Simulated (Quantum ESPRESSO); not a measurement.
The system is HgS.

```
Hg S
1.0
     0.00000    2.79076    2.79076
     2.79076    0.00000    2.79076
     2.79076    2.79076    0.00000
Hg S
1 1
Direct
  0.00000 0.00000 0.00000
  0.50000 0.50000 0.50000
```

Measurements of this composition are mostly on another form, of space group No. 152.

```yaml
Program: Quantum ESPRESSO 7.5
Task: phonons
Functional: LDA
Potentials_or_basis: GBRV 1.5 LDA
Cutoff: 612 eV
Density_cutoff: 4898 eV
k_mesh: 8 × 8 × 8
Occupations: methfessel-paxton, width 0.272 eV
Spin: no spin polarisation
Form_of_the_LDA_correlation: PZ81
Mixing_beta: 0.5
Most_SCF_iterations: 120
SCF_threshold: 4e-10 Ry
```

The cell and the atoms were relaxed first, to 19.72 Å³/atom (a = 3.821 Å, b = 3.821 Å, c = 3.821 Å, α = 60.00°, β = 60.00°, γ = 60.00°), and the response was taken there.

Q: What is the highest optical frequency at the zone centre?

A: 161 cm⁻¹, a mode of symmetry T1u (IR).

Optical modes at Γ, degenerate ones joined:
| cm⁻¹ | components | symmetry | active in |
| --- | --- | --- | --- |
| 161 | 3 | T1u | IR |

Timing: the LDA phonon run behind this took 2.2 min on one thread of AMD EPYC 9R14 (Zen 4). The host was shared, so the time is rough.
